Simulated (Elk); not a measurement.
**BeCo (Pm-3m): Kerr rotation and ellipticity**

```yaml
crystal:
  lattice:
    - [2.60600, 0.00000, 0.00000]
    - [0.00000, 2.60600, 0.00000]
    - [0.00000, 0.00000, 2.60600]
  atoms:
    - { symbol: Be, position: [0.00000, 0.00000, 0.00000] }
    - { symbol: Co, position: [0.50000, 0.50000, 0.50000] }
```

The source of the geometry is a structure as deposited in COD; atoms and cell stay fixed.

Functional, mesh and filling: LDA, 11×11×11 k mesh, Fermi–Dirac smearing of 0.05 eV. Elk is version 11.2.3 with local patches, all-electron APW+lo. Site moments are integrated in spheres about the atoms. Seed fields start moments on Co2↑.

Spin–orbit coupling is on, with moments along z. The ground state is converged again, to looser thresholds, on a 17×17×17 mesh, where the moments are read and the optical conductivity of independent particles is summed with a Lorentzian width of 0.4 eV and a Drude term of the same width. θ + iε = −σxy/(σxx √(1 + 4πiσxx/ω)) for light along z, polarised along x, and the spin magnetisation along +z, which has the majority spins' angular momentum along −z.

```tsv
ħω (eV)	rotation θ (°)	ellipticity ε (°)	Re σxx (10¹⁵ s⁻¹)	ω Im σxy (10³⁰ s⁻²)
0.40	+0.009	+0.003	7.70	-0.011
0.70	+0.012	+0.018	4.78	-0.007
1.00	0.000	+0.038	3.71	+0.006
1.30	-0.033	+0.041	3.53	+0.021
1.60	-0.046	+0.019	3.77	+0.029
1.90	-0.050	+0.006	4.06	+0.038
2.20	-0.045	-0.009	4.31	+0.046
2.49	-0.047	-0.007	4.44	+0.055
2.79	-0.053	-0.026	4.25	+0.071
3.09	-0.041	-0.036	4.02	+0.058
3.39	-0.046	-0.050	3.74	+0.064
3.69	-0.020	-0.070	3.40	+0.037
3.99	-0.003	-0.070	3.23	+0.028
4.29	+0.028	-0.076	3.29	+0.020
4.59	+0.061	-0.034	3.73	-0.020
4.89	+0.031	-0.005	4.51	-0.027
5.19	+0.020	-0.018	5.48	-0.012
5.49	+0.031	-0.015	5.32	-0.063
5.79	+0.025	-0.002	4.30	-0.051
6.09	+0.019	-0.016	3.40	-0.032
6.39	+0.045	-0.013	2.91	-0.056
6.68	+0.041	+0.014	2.79	-0.046
6.98	+0.031	+0.011	2.71	-0.032
```

What spin and orbital moments go with this spectrum?

Site moments (μB): Be1 -0.01, Co2 0.36. Cell moment 0.33 μB. Orbital moments in the spheres (μB, signed like the spin moments): Be1 0.000, Co2 +0.030.

Elk makes no search for lower states. An unnamed-code run of the same cell ends with similar spin moments, but no second code checked the orbital moments or the optical spectrum, which moves with the basis, the empty states and the mesh. These are results for the start and cell typed. The real compound can order otherwise, in a larger cell, or not at all, since semilocal functionals at zero temperature often overstate magnetism.

Cost: the Elk run behind this (2 atoms in its input) took 10 min (wall time) on 2 threads of Arm Neoverse N1. The command was `OMP_NUM_THREADS=2 elk`. The host was shared, so the time is rough.
